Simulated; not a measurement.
Crystal: Yb.

```
CELL_PARAMETERS angstrom
0.00000 2.74310 2.74310
2.74310 0.00000 2.74310
2.74310 2.74310 0.00000
ATOMIC_POSITIONS crystal
Yb 0.00000 0.00000 0.00000
```

Base run:

| Quantity | Value |
| --- | --- |
| Program | unnamed code |
| Functional | r2SCAN |
| Potentials or basis | all-electron LAPW, scalar-relativistic |
| Cutoff | 171 eV (chosen from the basis error) |
| Basis error allowed | 0.001 eV/atom |
| k mesh | 8 × 8 × 8 |
| Occupations | fermi-dirac, width 0.05 eV |
| Spin | collinear spin, ferromagnetic start |
| Starting moments | [1.0] μB |

Its results: pressure -2.4 GPa; net moment 0.00 μB per cell.

Task: After a change of settings the same cell gave: pressure 1.4 GPa; net moment 0.00 μB per cell. Which change was it?
A. functional from r2SCAN to PBEsol; potentials or basis from all-electron LAPW, scalar-relativistic to all-electron PAW datasets made for the crystal
B. functional from r2SCAN to PBEsol; potentials or basis from all-electron LAPW, scalar-relativistic to all-electron LAPW, inner shells corrected to Dirac's equation
C. functional from r2SCAN to PBEsol; potentials or basis from all-electron LAPW, scalar-relativistic to all-electron LAPW, non-relativistic
D. functional from r2SCAN to LDA

Result: C.

Caveats: an open f shell can end in a state above the lowest; the starting moments weren't kept; relativity is left out, which matters for the heavier elements (some runs).

Runs at the PBE level aren't shown here.

Wall-clock times: LDA band structure, 4.5 s on 2 threads of AMD EPYC 9R45 (Zen 5); r2SCAN band structure, 16 s on 2 threads of AMD EPYC 9R45 (Zen 5); PBEsol band structure (4 runs), 10 to 21 s each on 2 threads of Intel Xeon Platinum 8259CL (Skylake/Cascade Lake). The times give a sense of scale, and aren't a controlled comparison. The hosts were shared, and the program was a development build.
